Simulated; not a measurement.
Runs of the program on CuO. The typed cell holds 8 atoms: a = 2.900 Å, b = 5.129 Å, c = 5.643 Å, α = 93.94°, β = 101.64°, γ = 97.69°.

```csv
task,level,U,cell,k mesh,points for each segment of the path,hubbard projectors,double counting,mesh quality,gap on the mesh (eV),pressure (GPa),relaxed volume (Å³/atom),largest force (eV/Å)
relaxation of cell and atoms,BLYP,-,relaxed,9 × 5 × 5,-,-,-,not flagged,none,0.0,(a),-
band structure,LDA+U,Cu d U = 5.3 eV,as given,9 × 5 × 5,10,ortho-atomic (the default),fll (the default),not flagged,none,-3.8,-,2.45
relaxation of cell and atoms,PBEsol,-,relaxed,9 × 5 × 5,-,-,-,not flagged,none,0.0,(b),-
single point,PBE,-,as given,4 × 3 × 2,-,-,-,coarse,none,9.0,-,2.56
```

Alike in all rows: potentials or basis built-in PAW; no spin polarisation; cutoff (eV) 420; smearing fermi-dirac 0.05 eV.

Q: Fill in the values left out.

A: (a) 11.65; (b) 10.67.

Caveats: some runs use coarse meshes; the run has no spin polarisation; semilocal functionals often make such compounds metallic where correlation or magnetic order opens a gap, which also shifts bond lengths (some runs); the PAW data sets come from PBE, with cores solved anew for the run's functional, which leaves a small shift of forces and pressure (some runs); the plane-wave basis is chosen anew once the cell has moved, so the energies of steps on either side of that aren't comparable (some runs); forces of over 1 eV/Å show positions far from the minimum, so gaps and moduli don't describe the material at rest (some runs); the volume moved by +15 % from the deposited cell, more than functionals usually miss (some runs); U without spin polarisation on a metal has little footing (some runs).

A gap of «none» marks a metal or a gap under the smearing width.

Wall times with 8 atoms in the input: PBE single point, 1.9 s; LDA+U band structure, 47 s; BLYP cell relaxation, 6.8 min; PBEsol cell relaxation, 7.1 min. They ran on 4 threads of Arm Neoverse V1. Launch command: `dft run input.yaml --threads 4 --pin off --max-ram 11264MiB --backend cpu --events-out ev --progress --plain --runs-dir out`. The times give a sense of scale, and aren't a controlled comparison. The hosts were shared with other jobs. The program was a development build.
